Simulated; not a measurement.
## AlN with an Al vacancy: Gradients around a point defect

Defect: an Al vacancy, cell charge -3, 47 atoms; a supercell of AlN (wurtzite type, P6_3mc) built from a structure deposited in the COD, with the ions relaxed around the defect (PBE).

```
CELL_PARAMETERS angstrom
9.33000 0.00000 0.00000
-3.11000 5.38668 0.00000
0.00000 0.00000 9.96000
ATOMIC_POSITIONS crystal
Al 0.22181 0.16624 0.48728
Al 0.21591 0.66193 0.99535
Al 0.22036 0.66555 0.50148
Al 0.55116 0.16809 0.99824
Al 0.55565 0.16646 0.50086
Al 0.55290 0.66094 0.99781
Al 0.55620 0.66784 0.50046
Al 0.89773 0.17246 0.99796
Al 0.88947 0.16829 0.50124
Al 0.89330 0.66947 0.99700
Al 0.88829 0.66497 0.50102
Al 0.11315 0.33286 0.24625
Al 0.11382 0.33168 0.75695
Al 0.11235 0.83655 0.24553
Al 0.11310 0.83835 0.75699
Al 0.44213 0.33192 0.24703
Al 0.44106 0.33078 0.75453
Al 0.44241 0.83201 0.24754
Al 0.44347 0.83311 0.75187
Al 0.77728 0.33240 0.24768
Al 0.77812 0.33330 0.75546
Al 0.77850 0.83436 0.24796
Al 0.77663 0.83246 0.75327
N 0.22263 0.16694 0.22308
N 0.22230 0.16629 0.68276
N 0.22219 0.66685 0.19063
N 0.22394 0.66830 0.68939
N 0.55532 0.16555 0.19162
N 0.55637 0.16517 0.68960
N 0.55646 0.66887 0.19135
N 0.55552 0.66920 0.68925
N 0.88848 0.16673 0.19175
N 0.88745 0.16500 0.69032
N 0.88687 0.66468 0.19110
N 0.88631 0.66510 0.69042
N 0.10776 0.33728 0.44157
N 0.10661 0.34187 0.93785
N 0.10681 0.82377 0.44129
N 0.10307 0.81355 0.93788
N 0.45153 0.33900 0.44189
N 0.46593 0.35043 0.93468
N 0.44385 0.83296 0.43941
N 0.44454 0.83357 0.94145
N 0.77671 0.33166 0.43974
N 0.77471 0.32623 0.94458
N 0.77861 0.83476 0.43994
N 0.77902 0.83758 0.94267
```

Atoms are numbered from 1 in the order listed; like atoms form one site, named after its first atom.

The vacancy sits at fractional position (0.2222, 0.1667, 0.0000).

The numbers come from a DFT calculation (PBE, plane waves and PAW (field gradients read without the response of the frozen cores, which leaves them typically 4 to 6 % off), scalar-relativistic, 420 eV cutoff, Γ-centred 3×4×3 k-points, Fermi–Dirac smearing 0.01 eV, cell charge -3).

C_Q = eQV_zz/h, which is 24.18 MHz for Q = 1 b and V_zz = 10²¹ V/m²; η = (V_xx − V_yy)/V_zz.

Moments used: Q(14N) = 20.44 mb; Q(27Al) = 146.6 mb.

(1) What gradients do the nuclei at and around the defect feel?

Results:

(1) The run is not spin-polarised.

```csv
site,atoms alike,distance (Å),V_zz (10²¹ V/m²),η,C_Q (MHz)
N37,1,1.98,-2.56,0.41,-1.27
N39,1,2.00,-2.60,0.30,-1.29
N41,1,2.07,-2.15,0.44,-1.06
N24,1,2.22,-1.88,0.08,-0.930
Al13,1,3.00,-2.58,0.30,-9.16
Al15,1,3.00,-2.62,0.32,-9.27
Al17,1,3.02,-2.54,0.28,-9.00
Al14,1,3.02,-2.73,0.79,-9.67
Al12,1,3.03,-2.69,0.78,-9.55
Al7,1,5.87,-0.51,0.31,-1.80
N44,1,6.46,-0.23,0.86,-0.114
```

The nearest sites are listed, then the nearest (where missing) and the farthest of each element: 11 of 47 sites, with |V_zz| up to 2.73 on the others.

In the pure host the sites of Al and N aren't cubic and carry a gradient already, which isn't given here, so their values aren't the defect's effect alone.

The defect repeats with the cell of 47 atoms, so it feels its images. Al7 and N44 lie about as near to a second image as to the first, so V_zz and η there (zeros too) aren't those beside a lone defect. The shape of the repeated cell lowers the symmetry of the defect's site from 3m to 1, so η and the spread among like neighbours partly reflect the cell. A uniform background compensates the cell's charge. Where η is near 1 the sign of V_zz means little.

The run behind this (47 atoms in its input) needed 3 min on 4 threads of Intel Xeon Platinum 8259CL (Skylake/Cascade Lake), with a peak memory of 2.5 GiB. The command was `dft run input.yaml --threads 4 --pin off --max-ram 8192MiB --backend cpu --events-out ev --progress --plain --runs-dir out`. The machine was shared with other jobs. The program was a development build.
